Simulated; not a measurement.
# LaCuSb2: elastic constants

Aim: for LaCuSb2, relax to small forces and stress and compute the elastic constants.

Method: DFT PBE, scalar-relativistic, plane waves, PAW.

1 further run of the same task is left out (set aside as unsound or not needed).

**The experiment to reproduce.**

“Electronic and magnetic properties of LaCuxSb2 tuned by Cu occupancy”, 2024, arxiv:2410.14909 reports, for a bulk crystal of LaCuSb2: debye temperature 231 K.

The results are compared with them further down.

### Step 1. The system as given

It takes space group P4/nmm (No. 129, tetragonal). Conventional cell: a = 4.400 Å, b = 4.400 Å, c = 10.420 Å, α = 90.00°, β = 90.00°, γ = 90.00°. Around La (site symmetry 4mm) lie 8 Sb at 3.28 to 3.43 Å and 4 Cu at 3.39 Å. Cu (site symmetry -4m2) has 4 Sb at 2.68 Å as nearest neighbours. Around Sb (site symmetry -4m2) lie 4 Sb at 3.11 Å and 4 La at 3.43 Å. Around Sb (site symmetry 4mm) lie 4 Cu at 2.68 Å.

As a file:

```cif
data_structure
_symmetry_space_group_name_H-M 'P 1'
_symmetry_Int_Tables_number 1
_cell_length_a 4.4004
_cell_length_b 4.4004
_cell_length_c 10.4202
_cell_angle_alpha 90.000
_cell_angle_beta 90.000
_cell_angle_gamma 90.000
_cell_volume 201.77
loop_
_atom_site_label
_atom_site_type_symbol
_atom_site_fract_x
_atom_site_fract_y
_atom_site_fract_z
_atom_site_occupancy
La1 La 0.00000 0.50000 0.74801 1
La2 La 0.50000 0.00000 0.25199 1
Cu1 Cu 0.50000 0.50000 0.50000 1
Cu2 Cu 0.00000 0.00000 0.50000 1
Sb1 Sb 0.50000 0.50000 0.00000 1
Sb2 Sb 0.00000 0.00000 0.00000 1
Sb3 Sb 0.00000 0.50000 0.35245 1
Sb4 Sb 0.50000 0.00000 0.64755 1
```

It goes back to an entry of the Materials Project, which need not be the stable form.

It is the result of an earlier relaxation at this level (volume 25.22 Å³/atom; gap on the mesh: none (metal)).

### Step 2. Relaxing to 0.001 eV/Å, with the smearing for a metal

Response runs need a geometry at rest under their own mesh and occupations; hence this stricter relaxation.

The input, input.yaml:

```yaml
crystal:
  lattice:
    - [4.400356121, 0.0, 0.0]
    - [0.0, 4.400356121, 0.0]
    - [0.0, 0.0, 10.4201550261]
  atoms:
    - { symbol: La, position: [0.0, 0.5, 0.7480118227] }
    - { symbol: La, position: [0.5, 0.0, 0.2519881773] }
    - { symbol: Cu, position: [0.5, 0.5, 0.5] }
    - { symbol: Cu, position: [0.0, 0.0, 0.5] }
    - { symbol: Sb, position: [0.5, 0.5, 0.0] }
    - { symbol: Sb, position: [0.0, 0.0, 0.0] }
    - { symbol: Sb, position: [0.0, 0.5, 0.3524497912] }
    - { symbol: Sb, position: [0.5, 0.0, 0.6475502088] }
basis:
  ecutwfc: 420
kpoints:
  mp_grid: { grid: [8, 8, 4] }
hamiltonian:
  xc: pbe
scf:
  occupations: { method: fermi_dirac, width: 0.15 }
output:
  forces: true
  stress: true
  eigenvalues: true
relax:
  adjacent_minimum: "off"
  f_tol: 0.001
  max_steps: 60
  cell: { stress_tol: 0.01 }
```

The run is started by

```sh
dft run input.yaml --threads 4 --pin off --max-ram 10240MiB --backend cpu --events-out ev --progress --plain --runs-dir out
```

Standard output:

```text
Warning: RAYON_NUM_THREADS=4 ignored (pool sized by the plan → 4); use --threads N
band count auto-derived: 74 (N_el = 120.0; filled up to band 60; 72 by the electrons, moments and atoms)
Engine: dft, x86_64-unknown-linux-gnu
Pseudopotentials: kind: paw
Pseudopotential: La, paw, valence charge 11, recommended cutoff 420 eV (normal), La.paw
Pseudopotential: Cu, paw, valence charge 19, recommended cutoff 420 eV (normal), Cu.paw
Pseudopotential: Sb, paw, valence charge 15, recommended cutoff 420 eV (normal), Sb.paw
Functional definition: PBE
  parameter kappa = 0.804
  parameter beta = 0.06672455060314922
  exchange = pbe_x(kappa = kappa, mu = beta*pi^2/3)
  correlation = pbe_c(beta = beta)
Crystal: 8 atoms, lattice volume = 201.767 Å³
Basis set: ecut = 420 eV, 3963 PW (Γ), exchange–correlation on 60×60×144 points (8 copies of the dense FFT grid, shifted against one another)
Bands: 74, of which v1, the nominal top of the filled ones, is band 60 counted from 1 (59 counted from 0)
Symmetry: 16 space group operations
Space group: P4/nmm (ITA 129), of the structure as read, at distance tolerance 5.9e-5 Å
k-points: 45 of 256
Non-local potential: La, projectors of the file, l = 0: 3, l = 1: 2, l = 2: 2, l = 3: 3
Non-local potential: Cu, projectors of the file, l = 0: 3, l = 1: 2, l = 2: 3, l = 3: 1
Non-local potential: Sb, projectors of the file, l = 0: 2, l = 1: 2, l = 2: 2, l = 3: 2
PAW form: soft (Blöchl's): semilocal exchange-correlation on the pseudo side does not see the compensation charge
PAW one-centre angular grid: La, 590 points (default); XC on 64 Gauss nodes
PAW one-centre angular grid: Cu, 590 points (default); XC on 64 Gauss nodes
PAW one-centre angular grid: Sb, 590 points (default); XC on 64 Gauss nodes
Initial density: superposition of atomic densities (neutral atoms: chi_scale 0, normalization atom), corrected by the library's trained network
Initial wavefunctions: pseudopotential atomic-orbital guess
Functional: x = pbe(κ = 0.804, μ = 0.2195149727645171), c = pbe(β = 0.06672455060314922)
SCF iter   1: F=—  HF=-51694.436731 eV  |F-HF|=—  |Δ(HF+E_count)|=         —  Δρ=4.32e-3  dr2=1.14e-1  ethr=1.77e-3  ⟨swp⟩=6.1  Hψ=12341  notcnv=0
preconditioner: auto → Kerker (q_TF=auto, 2.502 Å⁻¹)  [metal: Δε(μ)=0.037 eV  Ē_g=8.080 eV  σ=0.150 eV  W_gap=0.06  n_scr=56 (ndim 8)  ℏωp=20.2 eV  f_vac=0.000  D(μ)=2.59/eV (n_scr^D=8)]
SCF iter   2: F=—  HF=-51694.436562 eV  |F-HF|=—  |Δ(HF+E_count)|=   1.70e-4  Δρ=3.65e-3  dr2=3.41e-2  ethr=9.47e-5  ⟨swp⟩=2.0  Hψ=5975  notcnv=0
SCF iter   3: F=—  HF=-51694.433831 eV  |F-HF|=—  |Δ(HF+E_count)|=   2.73e-3  Δρ=2.35e-3  dr2=3.54e-2  ethr=2.84e-5  ⟨swp⟩=2.0  Hψ=4850  notcnv=0
SCF iter   4: F=—  HF=-51694.431370 eV  |F-HF|=—  |Δ(HF+E_count)|=   2.46e-3  Δρ=4.73e-4  dr2=3.33e-3  ethr=2.84e-5  ⟨swp⟩=2.0  Hψ=3743  notcnv=0
SCF iter   5: F=—  HF=-51694.431233 eV  |F-HF|=—  |Δ(HF+E_count)|=   1.37e-4  Δρ=5.77e-4  dr2=5.86e-4  ethr=2.78e-6  ⟨swp⟩=2.0  Hψ=4183  notcnv=0
SCF iter   6: F=—  HF=-51694.431150 eV  |F-HF|=—  |Δ(HF+E_count)|=   8.35e-5  Δρ=2.24e-4  dr2=1.08e-4  ethr=4.88e-7  ⟨swp⟩=2.0  Hψ=4370  notcnv=0
SCF iter   7: F=—  HF=-51694.431155 eV  |F-HF|=—  |Δ(HF+E_count)|=   5.62e-6  Δρ=1.33e-4  dr2=4.73e-5  ethr=8.96e-8  ⟨swp⟩=1.2  Hψ=3411  notcnv=0
SCF iter   8: F=—  HF=-51694.431162 eV  |F-HF|=—  |Δ(HF+E_count)|=   6.43e-6  Δρ=2.50e-5  dr2=1.55e-6  ethr=3.94e-8  ⟨swp⟩=2.0  Hψ=4215  notcnv=0
SCF iter   9: F=—  HF=-51694.431162 eV  |F-HF|=—  |Δ(HF+E_count)|=   6.02e-8  Δρ=7.56e-6  dr2=4.15e-7  ethr=1.29e-9  ⟨swp⟩=2.0  Hψ=5420  notcnv=0
SCF iter  10: F=—  HF=-51694.431162 eV  |F-HF|=—  |Δ(HF+E_count)|=   2.96e-8  Δρ=9.83e-6  dr2=1.90e-7  ethr=3.46e-10  ⟨swp⟩=2.0  Hψ=5055  notcnv=0
SCF iter  11: F=-51694.431162 eV  HF=-51694.431162 eV  |F-HF|=6.98e-9  |Δ(HF+E_count)|=   1.79e-8  Δρ=1.45e-6  dr2=7.96e-9  ethr=8.33e-11  ⟨swp⟩=5.6  Hψ=13212  notcnv=0
SCF 1 converged in 11 iterations: F = -51694.431162 eV  dr2 = 7.96e-9
relax step   1: F+E_penalty+E_count = -51694.43116160 eV  Δ(F+E_penalty+E_count) = +0.000e0 eV  max|allowed force component| = 4.738e-2 eV/Å  Δτ_max = 0.0000 Å  P = +0.100 GPa  Ω = 201.767 Å³  (11 SCF iters, dr2 threshold 1.00e-7 eV, accepted)
[... from here on, the SCF cycles and remarks between the steps are left out ...]
relax step   2: F+E_penalty+E_count = -51694.43268588 eV  Δ(F+E_penalty+E_count) = -1.524e-3 eV  max|allowed force component| = 5.100e-2 eV/Å  Δτ_max = 0.0107 Å  P = -0.098 GPa  Ω = 202.202 Å³  energy of the carried Pulay correction = -9.738e-5 eV  (8 SCF iters, dr2 threshold 1.75e-7 eV, accepted)
relax step   3: F+E_penalty+E_count = -51694.43323629 eV  Δ(F+E_penalty+E_count) = -5.504e-4 eV  max|allowed force component| = 1.452e-2 eV/Å  Δτ_max = 0.0064 Å  P = -0.024 GPa  Ω = 201.977 Å³  energy of the carried Pulay correction = -4.710e-5 eV  (7 SCF iters, dr2 threshold 1.63e-7 eV, accepted)
relax step   4: F+E_penalty+E_count = -51694.43336591 eV  Δ(F+E_penalty+E_count) = -1.296e-4 eV  max|allowed force component| = 1.117e-3 eV/Å  Δτ_max = 0.0036 Å  P = +0.003 GPa  Ω = 201.868 Å³  energy of the carried Pulay correction = -2.274e-5 eV  (8 SCF iters, dr2 threshold 1.32e-8 eV, accepted)
relax step   5: F+E_penalty+E_count = -51694.43336741 eV  Δ(F+E_penalty+E_count) = -1.497e-6 eV  max|allowed force component| = 1.706e-3 eV/Å  Δτ_max = 0.0006 Å  P = -0.003 GPa  Ω = 201.885 Å³  energy of the carried Pulay correction = -2.652e-5 eV  (8 SCF iters, dr2 threshold 3.31e-10 eV, accepted)
relax step   6: F+E_penalty+E_count = -51694.43337257 eV  Δ(F+E_penalty+E_count) = -5.163e-6 eV  max|allowed force component| = 3.453e-4 eV/Å  Δτ_max = 0.0004 Å  P = +0.001 GPa  Ω = 201.866 Å³  energy of the carried Pulay correction = -2.210e-5 eV  (7 SCF iters, dr2 threshold 1.82e-10 eV, accepted)
relax step   7: F+E_penalty+E_count = -51694.43337864 eV  Δ(F+E_penalty+E_count) = -6.070e-6 eV  max|allowed force component| = 3.628e-4 eV/Å  Δτ_max = 0.0000 Å  P = +0.001 GPa  Ω = 201.866 Å³  stress off target by 2.17e-3 GPa  SCF on the basis re-selected at this cell (its energy is not comparable with the rows above)  (7 SCF iters)
basis re-selected at this cell: Δ(F+E_penalty+E_count) = -6.070e-6 eV, ΔP = -0.000 GPa vs the last step (what re-selecting the basis moved, of the pressure what is left beyond the Pulay correction that the steps carried, after the strain that the cell walked since its last selection, with what the two solves' SCF thresholds leave and, on support functions, any second-order correction that the steps lacked; it is no measure of the basis error at this ecutwfc). This SCF's stress stands 2.17e-3 GPa from its target on what of the cell is left free (relax.cell.stress_tol is 1.00e-2 GPa) and its largest allowed force component is 3.63e-4 eV/Å (relax.f_tol is 1.00e-3 eV/Å): within both
SCF converged after 7 iterations
Free energy (F): -51694.433379 eV
Harris-Foulkes:  -51694.433379 eV  (|F-HF|=1.46e-11)
Internal energy: -51694.245130 eV  (E = F + TS)
E sigma→0 (E₀):  -51694.339254 eV
Entropy (-TS):   -0.188249 eV (-23.531 meV/atom)
Fermi energy:    12.016156 eV
--- Per-component energies (eV) ---
  E_band       = -1503.544504
  E_kinetic    = 1814.208887
  E_local      = -20647.567560  (includes V_loc(G=0)·N_el)
  E_nonlocal   = 2432.575531
  E_hartree    = 9421.340438
  E_xc         = -1011.852953
  E_vxc        = -912.062918  (∫ρ·V_xc dr)
  E_paw        = -32473.863247  (= ΣΔE_a)
  E_vpaw       = -3033.379889  (= ΣTr[D̂ρ^β])
  E_aug_tail   = 0.000567  (compensation charges beyond the density's cutoff)
  E_ewald      = -11229.086792
  E_smearing   = -0.188249  (= −TS)
  E_closure    = -0.000000  (closes the sum)
  Σ components = -51694.433379   (vs F -51694.433379, Δ=0.00e0)
--- Forces (eV/Å), atoms counted from 1 ---
  atom   1  La     0.00000000     0.00000000    -0.00015534
  atom   2  La     0.00000000     0.00000000     0.00015534
  atom   3  Cu     0.00000000     0.00000000    -0.00000000
  atom   4  Cu     0.00000000     0.00000000     0.00000000
  atom   5  Sb     0.00000000     0.00000000    -0.00000000
  atom   6  Sb     0.00000000     0.00000000     0.00000000
  atom   7  Sb     0.00000000     0.00000000     0.00036276
  atom   8  Sb     0.00000000     0.00000000    -0.00036276
  max |Σ_I F_I| component: 1.52e-17 eV/Å
--- Stress (GPa, compression-positive) ---
        0.000085       0.000000       0.000000
        0.000000       0.000085       0.000000
        0.000000       0.000000       0.002171
  P = ⅓ Tr σ = 0.0008 GPa (0.008 kbar)
--- Band table (eV; the first three rows and the last of 45) ---
  k-point 0: bands = ["-100.6622", "-100.6618", "-58.0711", "-58.0704", "-58.0323", "-58.0323", "-58.0283", "-58.0283", "-20.6608", "-20.6600", "-16.8588", "-16.7898", "-16.6951", "-16.6420", "-16.6420", "-16.6259", "-16.6210", "-16.5981", "-16.5981", "-16.5523", "-16.5523", "-16.5495", "-16.5495", "-16.5431", "-16.5423", "-16.5414", "-16.5414", "-16.5382", "-16.5361", "-16.5347", "-4.5770", "-4.4720", "-4.3482", "-4.3482", "-4.3418", "-4.3418", "0.8710", "1.8384", "2.6243", "5.9049", "7.4556", "7.8095", "8.3324", "8.3324", "8.6697", "8.9464", "8.9464", "9.0281", "9.0448", "9.0448", "9.4186", "9.4318", "9.5345", "9.7169", "10.1246", "10.1246", "10.7668", "11.7072", "11.7641", "12.2991", "12.2991", "13.1985", "13.7957", "13.8325", "13.8325", "13.8401", "13.8401", "13.9324", "14.0089", "14.0169", "14.0304", "14.1073", "14.1073", "14.2843"]
[... 3 lines left out ...]
--- Relaxed structure (6 steps of the walk, 6 accepted, 1 SCFs on fresh bases) ---
  F+E_penalty+E_count = -51694.43337864 eV   max|allowed force component| = 3.628e-4 eV/Å   (the final SCF, on the basis selected at the relaxed cell)
  cell:  # Å, volume = 201.8656 Å³
    - [4.416831845058496, 9.030775609442366e-36, 0.0]
    - [9.030775609442366e-36, 4.416831845058496, 0.0]
    - [0.0, 0.0, 10.347623297954508]
  atoms:
    - { symbol: La, position: [-1.2790480581508175e-35, 0.5, 0.7480291867372284] }
    - { symbol: La, position: [0.5, 1.6028171154772158e-37, 0.2519708132627714] }
    - { symbol: Cu, position: [0.5, 0.5, 0.4999999999999999] }
    - { symbol: Cu, position: [3.7399066027801677e-37, 4.167324500240758e-37, 0.4999999999999999] }
    - { symbol: Sb, position: [0.5, 0.5, 6.503035282163655e-21] }
    - { symbol: Sb, position: [7.811062076092294e-36, -1.634873457786759e-36, 6.5030352821637295e-21] }
    - { symbol: Sb, position: [2.083662250120379e-36, 0.5, 0.35248381236997883] }
    - { symbol: Sb, position: [0.5, 1.6028171154772158e-37, 0.647516187630021] }
```

Wall time 2.2 min (4 threads of Intel Xeon at 2.70GHz, shared host); peak memory 1 GiB.

The steps of the relaxation:

| step | E - E(step 1) (eV/cell) | largest force component (eV/Å) | pressure (GPa) | volume (Å³) |
| --- | --- | --- | --- | --- |
| 1 | 0.0000 | 0.0474 | 0.10 | 201.77 |
| 2 | -0.0015 | 0.0510 | -0.10 | 202.20 |
| 3 | -0.0021 | 0.0145 | -0.02 | 201.98 |
| 4 | -0.0022 | 0.0011 | 0.00 | 201.87 |
| 5 | -0.0022 | 0.0017 | 0.00 | 201.89 |
| 6 | -0.0022 | 0.0003 | 0.00 | 201.87 |
| 7 | -0.0022 | 0.0004 | 0.00 | 201.87 |

Step 1 is the start. Step 7 repeats the geometry before it on a plane-wave basis chosen anew for that cell, so its energy need not be comparable with the rows above.

|  | before | after | change |
| --- | --- | --- | --- |
| a (Å) | 4.400 | 4.417 | +0.4 % |
| b (Å) | 4.400 | 4.417 | +0.4 % |
| c (Å) | 10.420 | 10.348 | -0.7 % |
| volume (Å³/atom) | 25.22 | 25.23 | 0.0 % |
| shortest distance (Å) | 2.684 | 2.685 | 0.0 % |
| space group (0.01 Å) | P4/nmm | P4/nmm | same |

Forces and stress were held to the start's 16 operations: a distortion of lower symmetry was not tested.

[end of part 1 of 2]
